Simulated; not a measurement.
**SrTl: how the free axis answers a strain**

SrTl, Pm-3m, a = 4.021 Å. The structure is a COD entry; whether it is the stable form wasn't checked. The program: PBEsol, PAW, 420 eV, Γ-centred 14×14×14 mesh on 2 atoms, Gaussian smearing 0.10 eV; no spin polarisation. Series: biaxial strain in the a-b plane, c and atoms relaxed; x is the strain in per cent. y is the change of c in per cent of 4.021 Å.

```tsv
x (%)	y (%)
-3.0	2.73
-2.0	1.69
-1.0	0.76
0.0	0.00
1.0	?
2.0	-1.46
3.0	-2.12
```

**Question.** Fit y = c1 x + c2 x² to the other rows, say what c1 measures, and predict the missing y.

**Answer.** Least squares on the rows shown. y = −0.7992 x + 0.03267 x². With no stress along c, c1 = −2C12/C11 = -0.799. With a term in x³ added, the coefficient of x becomes -0.7570, 5 % less, which shows how far this figure hangs on the form. At x = 1.0 the fit asked for gives -0.77 %. The run gave -0.79 %, so the fit is 0.02 % too high, within the rms miss on the fitted rows (0.04 %).

Spin–orbit coupling is left out, which can shift energies with elements as heavy as these.

Timing: 7 of the runs behind this (inputs of 2 atoms) took 6.7 to 33 s of wall time each (median 30 s), on one thread of Arm Neoverse V1 or Intel Xeon 6975P-C (Granite Rapids). The hosts were shared with other jobs. The program was a development build.
